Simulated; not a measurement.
# Li2O (Fm-3m): single point with RPBE

Aim: the single point of Li2O with RPBE.

Program: an electronic-structure code. These are calculated values, not measurements. Logs are shortened: lines on timing, memory, paths and dates and some standing lists are left out, and cuts for length are marked.

## (1) The cell of the first run

It takes space group Fm-3m (No. 225, cubic). Conventional cell: a = 4.654 Å, b = 4.654 Å, c = 4.654 Å, α = 90.00°, β = 90.00°, γ = 90.00°. O (site symmetry m-3m) is surrounded by 8 Li at 2.02 Å. Li (site symmetry -43m) has 4 O at 2.02 Å as nearest neighbours.

The cell comes from a database or a generator and needn't be the stable form of this composition.

## (2) Single point, RPBE (another cell of the same crystal, with 3 atoms)

Input file input.yaml:

```yaml
crystal:
  lattice:
    - [3.29066902, 0.0, 0.0]
    - [1.64533451, 2.8498029668, 0.0]
    - [1.64533451, 0.9499343223, 2.6868200038]
  atoms:
    - { symbol: O, position: [0.0, 0.0, 0.0] }
    - { symbol: Li, position: [0.25, 0.25, 0.25] }
    - { symbol: Li, position: [0.75, 0.75, 0.75] }
hamiltonian:
  xc: rpbe
  pseudopotentials: { kind: paw }
kpoints:
  mp_grid: { grid: [10, 10, 10] }
scf:
  occupations: { method: gaussian, width: 0.02 }
output:
  forces: true
  stress: true
  eigenvalues: true
```

Potentials or basis: built-in PAW.

Started as:

```sh
> dft run input.yaml --threads 2 --pin off --max-ram 5632MiB --backend cpu --events-out ev --progress --plain --runs-dir out
```

What it wrote:

```text
Warning: RAYON_NUM_THREADS=2 ignored (pool sized by the plan → 2); use --threads N
Engine: dft, aarch64-unknown-linux-gnu
Pseudopotentials: kind: paw
Pseudopotential: O, paw, valence charge 6, recommended cutoff 420 eV (normal), O.paw
Pseudopotential: Li, paw, valence charge 3, recommended cutoff 420 eV (normal), Li.paw
Functional definition: RPBE
  parameter kappa = 0.804
  parameter beta = 0.06672455060314922
  exchange = rpbe_x(kappa = kappa, mu = beta*pi^2/3)
  correlation = pbe_c(beta = beta)
Crystal: 3 atoms, lattice volume = 25.196 Å³
Basis set: ecut = 420 eV, 531 PW (Γ), exchange–correlation on 48×48×48 points (8 copies of the dense FFT grid, shifted against one another)
Bands: 10, of which v1, the nominal top of the filled ones, is band 6 counted from 1 (5 counted from 0)
Symmetry: 48 space group operations
Space group: Fm-3m (ITA 225), of the structure as read, at distance tolerance 2.9e-5 Å
k-points: 47 of 1000
Non-local potential: O, projectors of the file, l = 0: 2, l = 1: 2, l = 2: 1
Non-local potential: Li, projectors of the file, l = 0: 3, l = 1: 2, l = 2: 1
PAW form: soft (Blöchl's): semilocal exchange-correlation on the pseudo side does not see the compensation charge
PAW frozen core: O, regenerated for the run's functional, and the local potential with it (the file was generated under x = pbe(κ = 0.804, μ = 0.2195149727645171), c = pbe(β = 0.06672455060314922))
PAW one-centre angular grid: O, 110 points (default); XC on 64 Gauss nodes
PAW one-centre angular grid: Li, 110 points (default); XC on 64 Gauss nodes
Initial density: superposition of atomic densities (neutral atoms: chi_scale 0, normalization atom), corrected by the library's trained network
Initial wavefunctions: pseudopotential atomic-orbital guess
Functional: x = rpbe, c = pbe(β = 0.06672455060314922)
SCF iter   1: F=—  HF=-982.961351 eV  |F-HF|=—  |Δ(HF+E_count)|=         —  Δρ=4.61e-3  dr2=5.74e-3  ethr=1.77e-3  ⟨swp⟩=5.7  Hψ=2687  notcnv=0
preconditioner: auto → none  [insulator: Δε(μ)=5.152 eV  Ē_g=15.933 eV  σ=0.020 eV  W_gap=1.00  n_scr=8 (ndim 8)  ℏωp=20.9 eV  f_vac=0.000  D(μ)=0.00/eV (n_scr^D=0)  ε∞_Penn≈2.7]
SCF iter   2: F=—  HF=-982.959557 eV  |F-HF|=—  |Δ(HF+E_count)|=   1.79e-3  Δρ=1.63e-3  dr2=6.08e-4  ethr=4.79e-5  ⟨swp⟩=2.0  Hψ=1034  notcnv=0
SCF iter   3: F=—  HF=-982.959329 eV  |F-HF|=—  |Δ(HF+E_count)|=   2.27e-4  Δρ=3.24e-4  dr2=3.32e-5  ethr=5.06e-6  ⟨swp⟩=2.1  Hψ=754  notcnv=0
SCF iter   4: F=—  HF=-982.959306 eV  |F-HF|=—  |Δ(HF+E_count)|=   2.30e-5  Δρ=5.57e-5  dr2=9.66e-7  ethr=2.77e-7  ⟨swp⟩=2.0  Hψ=633  notcnv=0
iter 5 did not close the SCF: its close was put off for the readings that it lacked (scf_convergence_deferred on its scf_iter line)
SCF iter   5: F=-982.959306 eV  HF=-982.959306 eV  |F-HF|=6.99e-10  |Δ(HF+E_count)|=   4.95e-8  Δρ=5.57e-6  dr2=3.69e-9  ethr=8.05e-9  ⟨swp⟩=2.8  Hψ=741  notcnv=0
SCF iter   6: F=-982.959306 eV  HF=-982.959306 eV  |F-HF|=2.88e-11  |Δ(HF+E_count)|=   3.06e-9  Δρ=5.96e-7  dr2=5.19e-11  ethr=3.08e-11  ⟨swp⟩=1.1  Hψ=1413  notcnv=0
SCF 1 converged in 6 iterations: F = -982.959306 eV  dr2 = 5.19e-11
SCF converged after 6 iterations
Free energy (F): -982.959306 eV
Harris-Foulkes:  -982.959306 eV  (|F-HF|=2.88e-11)
Internal energy: -982.959306 eV  (E = F + TS)
E sigma→0 (E₀):  -982.959306 eV
Fermi energy:    5.502054 eV
--- Per-component energies (eV) ---
  E_band       = -174.535104
  E_kinetic    = 222.752529
  E_local      = -573.635821  (includes V_loc(G=0)·N_el)
  E_nonlocal   = -19.141412
  E_hartree    = 190.502833
  E_xc         = -98.058127
  E_vxc        = -125.002414  (∫ρ·V_xc dr)
  E_paw        = -202.645841  (= ΣΔE_a)
  E_vpaw       = -60.516091  (= ΣTr[D̂ρ^β])
  E_aug_tail   = 0.002556  (compensation charges beyond the density's cutoff)
  E_ewald      = -502.715122
  E_core_change = -0.020901  (= ΣΔE_core)
  E_smearing   = -0.000000  (= −TS)
  E_closure    = 0.000000  (closes the sum)
  Σ components = -982.959306   (vs F -982.959306, Δ=0.00e0)
--- Forces (eV/Å), atoms counted from 1 ---
  atom   1  O      0.00000000    -0.00000000    -0.00000000
  atom   2  Li     0.00000000     0.00000000     0.00000000
  atom   3  Li    -0.00000000     0.00000000    -0.00000000
  max |Σ_I F_I| component: 2.31e-17 eV/Å
--- Stress (GPa, compression-positive) ---
        2.129660      -0.000000       0.000000
        0.000000       2.129660       0.000000
       -0.000000       0.000000       2.129660
  P = ⅓ Tr σ = 2.1297 GPa (21.297 kbar)
--- Band table (eV; the first three rows and the last of 47) ---
  k-point 0: bands = ["-40.2995", "-40.0033", "-12.5474", "2.9590", "2.9590", "2.9590", "8.1608", "14.9804", "14.9804", "14.9804"]
  k-point 1: bands = ["-40.2911", "-40.0095", "-12.5281", "2.6297", "2.9143", "2.9143", "8.4385", "14.9834", "15.1216", "15.1216"]
  k-point 2: bands = ["-40.2672", "-40.0279", "-12.4760", "1.8718", "2.8015", "2.8015", "9.1384", "14.8686", "15.3812", "15.3812"]
  k-point 46: bands = ["-40.1508", "-40.1210", "-12.2692", "1.2623", "1.4752", "1.5529", "9.8663", "13.7726", "16.8183", "17.1466"]
```

It took 0.9 s on 2 threads of Arm Neoverse N1, shared host; peak memory 0.27 GiB.

What came out:

```yaml
Free_energy: -982.9593 eV
Pressure: 2.1 GPa
Band_gap_on_the_k_mesh: 5.09 eV, indirect (least direct gap 5.20 eV)
```

Levels at points of the mesh, in eV from the valence-band top:
```
             k point  band 4  band 5  band 6  band 7  band 8  band 9
  (0.00, 0.00, 0.00)    0.00    0.00    0.00    5.20   12.02   12.02
 (0.00, 0.00, -0.50)   -2.68   -0.42   -0.42    9.19    9.74   12.13
(0.00, -0.50, -0.50)   -1.57   -1.32   -1.32    5.09   13.53   13.53
```

Caveat: the pressure holds a Pulay correction of +0.4 GPa for the finite cutoff; the PAW data sets come from PBE, with cores solved anew for the run's functional, which leaves a small shift of forces and pressure. A k mesh can miss the band edges.
